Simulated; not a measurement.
**Straining Bi$_{2}$Pd**

All numbers below come from an electronic-structure code, DFT PBEsol, scalar-relativistic, plane waves, PAW. Run with 420 eV cutoff, 10×10×4 k-mesh, Gaussian smearing of 0.10 eV, no spin polarisation.

Starting point, cell and atoms relaxed:

```yaml
crystal:
  lattice:
    - [3.35990, 0.00000, 0.00000]
    - [0.00000, 3.35990, 0.00000]
    - [0.00000, 0.00000, 12.79986]
  atoms:
    - { symbol: Bi, position: [0.00000, 0.00000, 0.36303] }
    - { symbol: Bi, position: [0.50000, 0.50000, 0.13697] }
    - { symbol: Bi, position: [0.50000, 0.50000, 0.86303] }
    - { symbol: Bi, position: [0.00000, 0.00000, 0.63697] }
    - { symbol: Pd, position: [0.00000, 0.00000, 0.00000] }
    - { symbol: Pd, position: [0.50000, 0.50000, 0.50000] }
```

Deformation: biaxial strain in the a-b plane, with the length and tilt of c and the atoms relaxed, all within the symmetry that the strain leaves. Energies are extrapolated to zero smearing. On this cell's mesh the reference holds a stress of up to 0.19 GPa.

Spin–orbit coupling is left out, which can shift energies with elements as heavy as these.

(1) Give the structure at -3.0 %.

Results:

(1)
```yaml
crystal:
  lattice:
    - [3.25910, 0.00000, 0.00000]
    - [0.00000, 3.25910, 0.00000]
    - [0.00000, 0.00000, 13.27195]
  atoms:
    - { symbol: Bi, position: [0.00000, 0.00000, 0.36211] }
    - { symbol: Bi, position: [0.50000, 0.50000, 0.13789] }
    - { symbol: Bi, position: [0.50000, 0.50000, 0.86211] }
    - { symbol: Bi, position: [0.00000, 0.00000, 0.63789] }
    - { symbol: Pd, position: [0.00000, 0.00000, 0.00000] }
    - { symbol: Pd, position: [0.50000, 0.50000, 0.50000] }
```
Space group I4/mmm (139), 16.3 meV/atom over the relaxed crystal.

Wall times with 6 atoms in the input, where recorded: PBEsol single point, 23 s on one thread of Arm Neoverse V1; PBEsol cell relaxation (6 runs), 2 to 2.7 min each on one thread of Arm Neoverse V2. Launch command: `dft run input.yaml --threads 1 --pin off --max-ram 2560MiB --backend cpu --events-out ev --progress --plain --runs-dir out`. The times give a sense of scale, and aren't a controlled comparison. The hosts were shared, so the times are rough. The program was a development build.
